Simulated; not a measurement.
## Run, TaTl3S4

Input file of the program:

```yaml
crystal:
  lattice:
    - [-3.888071, 3.888071, 3.888071]
    - [3.888071, -3.888071, 3.888071]
    - [3.888071, 3.888071, -3.888071]
  atoms:
    - { symbol: S, position: [0.36, 0.36, 0.36] }
    - { symbol: S, position: [0.64, 0.0, 0.0] }
    - { symbol: S, position: [0.0, 0.0, 0.64] }
    - { symbol: S, position: [0.0, 0.64, 0.0] }
    - { symbol: Tl, position: [0.0, 0.5, 0.5] }
    - { symbol: Tl, position: [0.5, 0.0, 0.5] }
    - { symbol: Tl, position: [0.5, 0.5, 0.0] }
    - { symbol: Ta, position: [0.0, 0.0, 0.0] }
  symmetry: { tolerance: 0.0003 }
kpoints:
  mp_grid: { grid: [5, 5, 5], shift: [0, 0, 0] }
  band_path:
    path:
      - [0.0, 0.0, 0.0]
      - [0.5, -0.5, 0.5]
      - [0.0, 0.0, 0.5]
      - [0.0, 0.0, 0.0]
      - [0.25, 0.25, 0.25]
      - [0.5, -0.5, 0.5]
      - [0.25, 0.25, 0.25]
      - [0.0, 0.0, 0.5]
    npoints: 8
magnetization:
  spin_polarized: false
scf:
  occupations: { method: fermi_dirac }
  lower_state_search: "off"
  max_iter: 200
hamiltonian:
  pseudopotentials: { kind: paw }
  xc: pbe
basis:
  ecutwfc: 420
  fft_grid_basis: typed
output:
  forces: true
  stress: true
  eigenvalues: true
  bader: true
  populations: true
  elf: true
  write_potential: true
  volumetric_format: npy
  dos:
    e_range: [-12, 8]
    de: 0.05
    projected: { site_lists: { S: [S], Ta: [Ta], Tl: [Tl] } }
checkpoint:
  read: saved_state
```

The run starts from an earlier solution of this cell. 

Output (shortened):

```
Pseudopotentials: kind: paw
Pseudopotential: S, paw, valence charge 6, recommended cutoff 420 eV (normal), S.paw
Pseudopotential: Tl, paw, valence charge 13, recommended cutoff 420 eV (normal), Tl.paw
Pseudopotential: Ta, paw, valence charge 13, recommended cutoff 420 eV (normal), Ta.paw
Functional definition: PBE
  exchange = pbe_x(kappa = kappa, mu = beta*pi^2/3)
  correlation = pbe_c(beta = beta)
Crystal: 8 atoms, lattice volume = 235.105 Å³
Basis set: ecut = 420 eV, 4585 PW (Γ), exchange–correlation on 96×96×96 points (8 copies of the dense FFT grid, shifted against one another)
Bands: 46, of which v1, the nominal top of the filled ones, is band 38 counted from 1 (37 counted from 0)
Symmetry: 24 space group operations
Space group: I-43m (ITA 217), of the structure as read, at distance tolerance 1.9e-3 Å
k-points: 10 of 125 (time reversal used)
Initial density: read from a saved state, or passed on in memory by an earlier SCF of this step, an earlier step, the calling program or the single point that the run made first
Functional: x = pbe(κ = 0.804, μ = 0.2195), c = pbe(β = 0.0667)
SCF iter   1: F=—  Δρ=2.23e-4  dr2=1.38e-4
SCF iter   2: F=—  Δρ=1.14e-4  dr2=3.58e-5
SCF iter   3: F=—  Δρ=2.33e-5  dr2=1.62e-6
SCF iter   4: F=-47877.8888 eV  Δρ=4.74e-6  dr2=5.77e-8
SCF iter   5: F=-47877.8888 eV  Δρ=1.21e-6  dr2=4.10e-9
SCF iter   6: F=-47877.8888 eV  Δρ=2.94e-7  dr2=3.07e-10
Free energy (F): -47877.8888 eV
Harris-Foulkes:  -47877.8888 eV  (|F-HF|=2.76e-10)
Internal energy: -47877.8888 eV  (E = F + TS)
E sigma→0 (E₀):  -47877.8888 eV
Entropy (-TS):    0.0000 eV (-0.003 meV/atom)
Fermi energy:    6.3097 eV
--- Per-component energies (eV) ---
  E_band       = -391.8340
  E_kinetic    = 1773.0886
  E_local      = -4835.3127  (includes V_loc(G=0)·N_el)
  E_nonlocal   = 1081.1496
  E_hartree    = 1750.8468
  E_xc         = -1294.2808
  E_vxc        = -972.3053  (∫ρ·V_xc dr)
  E_paw        = -41283.1848  (= ΣΔE_a)
  E_vpaw       = -940.1480  (= ΣTr[D̂ρ^β])
  E_aug_tail   = 0.0002  (compensation charges beyond the density's cutoff)
  E_ewald      = -5070.1956
  E_smearing   =  0.0000  (= −TS)
--- Forces (eV/Å), atoms counted from 1 ---
  atom   1  S     -1.2291    -1.2291    -1.2291
  atom   2  S     -1.2291     1.2291     1.2291
  atom   3  S      1.2291     1.2291    -1.2291
  atom   4  S      1.2291    -1.2291     1.2291
  atom   5  Tl     0.0000     0.0000     0.0000
  atom   6  Tl     0.0000     0.0000     0.0000
  atom   7  Tl     0.0000     0.0000     0.0000
  atom   8  Ta     0.0000     0.0000     0.0000
--- Stress (GPa, compression-positive) ---
       -3.6447       0.0000       0.0000
        0.0000      -3.6447       0.0000
        0.0000       0.0000      -3.6447
  P = ⅓ Tr σ = -3.6447 GPa (-36.447 kbar)
--- Löwdin populations: 8 sites ---
  site symbol       q [e]
     0      S      6.3093
     1      S      6.3093
     2      S      6.3093
     3      S      6.3093
     4     Tl     12.8357
     5     Tl     12.8357
     6     Tl     12.8357
     7     Ta     12.0320
  spilling = 0.0029 (of n_electrons = 76.0000)
--- Bader charges: 8 sites ---
  site symbol  charge [e]  shift [e]
     0      S     -0.9201     0.0011
     1      S     -0.9201     0.0011
     2      S     -0.9201     0.0011
     3      S     -0.9201     0.0011
     4     Tl      0.5876     0.0000
     5     Tl      0.5876     0.0000
     6     Tl      0.5876     0.0000
     7     Ta      1.9174     0.0046
```

Origin: a database entry at a rescaled volume. Caveats: forces this large suggest misplaced atoms in the database entry; atoms or cell far from equilibrium.

The run behind this (8 atoms in its input) took 80 s on one thread (processor not recorded). The program was a development build.
